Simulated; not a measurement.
**Two runs on SiC**

The geometry is COD entry 9008875, unchecked; take it as a test cell.

First run: DFT, PBE, all-electron LAPW, scalar-relativistic.

Command: `dft run input.yaml --threads 1 --pin off --max-ram 4096MiB --backend cpu --events-out ev --progress --plain --runs-dir out` The run took 63 s on 1 thread of Intel(R) Xeon(R) Platinum 8488C (Sapphire Rapids), on a shared host, peak memory 0.59 GiB.

```yaml
crystal:
  lattice:
    - [3.0759982064, 0.0, 0.0]
    - [-1.5379991032, 2.6638925888, 0.0]
    - [0.0, 0.0, 5.048]
  atoms:
    - { symbol: Si, position: [0.3333333333, 0.6666666667, 0.0] }
    - { symbol: Si, position: [0.6666666667, 0.3333333333, 0.5] }
    - { symbol: C, position: [0.3333333333, 0.6666666667, 0.385] }
    - { symbol: C, position: [0.6666666667, 0.3333333333, 0.885] }
kpoints:
  mp_grid: { grid: [15, 15, 8] }
  band_path:
    path:
      - [0.0, 0.0, 0.0]
      - [0.5, 0.0, 0.0]
      - [0.3333333333, 0.3333333333, 0.0]
      - [0.0, 0.0, 0.0]
      - [0.0, 0.0, 0.5]
      - [0.5, 0.0, 0.5]
      - [0.3333333333, 0.3333333333, 0.5]
      - [0.0, 0.0, 0.5]
      - [0.5, 0.0, 0.5]
    npoints: 14
scf:
  occupations: { method: fermi_dirac, width: 0.08 }
hamiltonian:
  xc: pbe
  pseudopotentials: { kind: all_electron, lapw: { basis_error: 0.001 } }
output:
  forces: true
  stress: true
  eigenvalues: true
  populations: true
  dos: { projected: true, de: 0.2, e_range: [-14, 8] }
```

Result: converged; pressure 3.71 GPa; largest force 0.752 eV/Å; gap on the k mesh 2.32 eV (the mesh can miss the band edges); 7 SCF iterations.

The input is then changed:

```diff
@@ -10,5 +10,5 @@
     - { symbol: C, position: [0.6666666667, 0.3333333333, 0.885] }
 kpoints:
-  mp_grid: { grid: [15, 15, 8] }
+  mp_grid: { grid: [5, 5, 3] }
   band_path:
     path:
@@ -25,7 +25,9 @@
 scf:
   occupations: { method: fermi_dirac, width: 0.08 }
+  lower_state_search: full
 hamiltonian:
   xc: pbe
   pseudopotentials: { kind: all_electron, lapw: { basis_error: 0.001 } }
+  dispersion: d3bj
 output:
   forces: true
@@ -33,4 +35,3 @@
   eigenvalues: true
   populations: true
-  dos: { projected: true, de: 0.2, e_range: [-14, 8] }
```

Predict the outcome of the changed run.

It converged; pressure -0.95 GPa; largest force 0.738 eV/Å; gap on the k mesh 2.80 eV (the mesh can miss the band edges); 9 SCF iterations.
